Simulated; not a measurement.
# Donors, acceptors and traps in InP (P6_3mc)

Plane-wave DFT, PBE, scalar-relativistic PAW potentials, cutoff 420 eV, no spin-orbit coupling; collinear spin where a cell may carry moments. Host InP (P6_3mc)*, Kohn–Sham gap 0.50 eV. Supercells of the given numbers of host atoms, atoms relaxed at the host's cell, one site and start each; cells this small leave errors of tenths of an eV. Charged cells carry image-charge and alignment terms; levels count from the valence band top. A star marks a structure that wasn't matched here to a measured phase, so it may never have been made and needn't be stable; unstarred phases aren't always the most stable ones.

| defect | host atoms | levels between neighbouring charges (eV) |
| --- | --- | --- |
| Cd on an In site (b) | 36 | (+1/0) under the valence top, (0/-1) 0.05 |
| In interstitial, started among 3 In, 3 P | 36 | (+3/+2) under the valence top, (+2/+1) under the valence top, (+1/0) over the conduction bottom |
| P vacancy (site b) | 36 | (+3/+2) at the valence top, (+2/+1) under the valence top, (+1/0) at the conduction bottom |
| Bi on an In site (b) | 48 | (+2/+1) under the valence top, (+1/0) 0.24 |
| Ga on an In site (b) | 48 | (+1/0) under the valence top, (0/-1) over the conduction bottom |
| P on an In site (b) | 48 | (+2/+1) 0.43, (+1/0) over the conduction bottom |

Which charge does each defect take with the Fermi level 0.1 eV inside either band edge, and what does it do to the carriers?

A charge q is lowest where E(q) + qE_F is least, so a level marks the Fermi energy at which two charges cost the same; where a level to a lower charge lies under the one before it, the charge between is skipped.
- Cd on an In site (b): -1 near the valence top, -1 near the conduction bottom; acceptor with its level within 0.2 eV of the valence band or below it (partly filled band).
- In interstitial, started among 3 In, 3 P: +1 near the valence top, +1 near the conduction bottom; donor with its level within 0.2 eV of the conduction band or above it (partly filled band).
- P vacancy (site b): +1 near the valence top, +1 near the conduction bottom; donor with its level within 0.2 eV of the conduction band or above it (partly filled band).
- Bi on an In site (b): +1 near the valence top, 0 near the conduction bottom; deep donor (partly filled band).
- Ga on an In site (b): 0 near the valence top, 0 near the conduction bottom; neutral across this gap.
- P on an In site (b): +2 near the valence top, +2 near the conduction bottom; donor with its level within 0.2 eV of the conduction band or above it.

Where marked, a charge state leaves a partly filled band, of the host or of a defect level that is degenerate or spread by the small cell, so the level is doubtful. Only the charges computed compete, so others of either sign may be missing and a defect may be amphoteric. Interstitials started at symmetric sites, while split, bond-centred or paired forms often lie far lower and have other levels. A level outside the gap means that the carrier costs less in a host band than on the defect. Shallow levels can't be resolved in cells this small, and a functional that widens the gap moves the band edges away from deep levels, so a level near an edge here may be deep in the real crystal.

Spin-orbit coupling, left out, matters for the members with heavy elements.

Cost: about 480 core-minutes for the runs cited, on AMD EPYC 7R43 (Zen 3), Arm Neoverse V1, AMD EPYC 9R45 (Zen 5) and other processors (shared hosts).